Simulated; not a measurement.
Wanted: the native input for a run.

```
Task                    : single point
Functional              : HSE06 form with a typed share of exact exchange
Potentials or basis     : built-in PAW
Cutoff                  : 420 eV (not typed: the program's choice for these potentials)
k mesh                  : 6 × 6 × 6
Occupations             : fermi-dirac, width 0.05 eV
Spin                    : no spin polarisation
Screening (1/Å)         : 0.6
Share of exact exchange : 0.25
```

Crystal: Si.

```
CELL_PARAMETERS angstrom
2.62054 0.00000 0.00000
-1.31027 2.26946 0.00000
0.00000 0.00000 2.46635
ATOMIC_POSITIONS crystal
Si 0.00000 0.00000 0.00000
```

This isn't the form of Si at room conditions, which is diamond.

The input as run:

input

```
crystal:
  lattice:
    - [2.6205428149, 0.0, 0.0]
    - [-1.3102714075, 2.2694566494, 0.0]
    - [0.0, 0.0, 2.46635439]
  atoms:
    - { symbol: Si, position: [0.0, 0.0, 0.0] }
hamiltonian:
  xc: { exchange: pbe, correlation: pbe, exx: { coeff: 0.25, omega: 0.6 } }
  pseudopotentials: { kind: paw }
kpoints:
  mp_grid: { grid: [6, 6, 6] }
scf:
  occupations: { method: fermi_dirac, width: 0.05 }
output:
  forces: true
  stress: true
  eigenvalues: true
```

Results of the run:

The pressure is 3.3 GPa and the band gap on the k mesh is none (metal or under the smearing width).

Caveat: the k mesh is coarse (spacing up to 0.46 Å⁻¹), so the values aren't converged, least of all with exact exchange; the PAW data sets come from PBE, with cores solved anew for the run's functional, which leaves a small shift of forces and pressure; the thresholds are loose for stress.

Wall time 3.1 s on 1 × NVIDIA H100 80GB HBM3 with 2 threads of AMD EPYC 7R13 Processor (Zen 3), on a shared host, peak memory 1.1 GiB.
